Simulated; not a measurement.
## Al3Cu: a faulty run and its cure

Someone meant to compute Al3Cu with PBEsol, plane waves and PAW and wrote this input.

```yaml
crystal:
  lattice:
    - [2.7784054294, 0.0, 0.0]
    - [0.0, 2.7784054294, 0.0]
    - [0.0, 0.0, 7.51340341]
  atoms:
    - { symbol: Al, position: [0.0, 0.0, 0.5] }
    - { symbol: Al, position: [0.5, 0.5, 0.22611551] }
    - { symbol: Al, position: [0.5, 0.5, 0.77388449] }
    - { symbol: Cu, position: [0.0, 0.0, 0.0] }
basis:
  ecutwfc: 420
kpoints:
  mp_grid: { grid: [16, 16, 6] }
hamiltonian:
  xc: pbesol
  hubbard: { sites: [{ species: Al, l: d, u_eff: 4.0 }] }
scf:
  occupations: { method: gaussian, width: 0.1 }
output:
  forces: true
  stress: true
  eigenvalues: true
```

Command:

```bash
dft run input.yaml --threads 1 --pin off --max-ram 2560MiB --backend cpu --events-out ev --progress --plain --runs-dir out
```

Output, shortened:

```text
Error: inconsistent input (hamiltonian.hubbard.sites[].l, hamiltonian.hubbard.sites[].shell): the file of Al doesn't list 3d, and it can't be added: PBE doesn't bind the shell 3d of the free atom, whose level lies at +0.50 eV. Type an atom or ion with it (hamiltonian.pseudopotentials.projection_atoms), take another file or name another shell
```

Question: Which fault does the input hold?
A. An unconverged density accepted at the iteration limit
B. Too few SCF iterations allowed
C. A Hubbard U on a shell that the atom lacks
D. Spin-orbit coupling without non-collinear spin
E. A cutoff far under the potentials' need

Answer: C. The term needs an orbital to project on. The cure is the entry removed.

The change to the input:

```diff
 hamiltonian:
-  hubbard: { sites: [{ species: Al, l: d, u_eff: 4.0 }] }
```

With the mended input the run converges and gives a largest force of 0.222 eV/Å, no gap.

The mended run took 14 s on 1 thread of Intel(R) Xeon(R) Platinum 8175M CPU @ 2.50GHz (Skylake/Cascade Lake) (shared host), peak memory 0.5 GiB.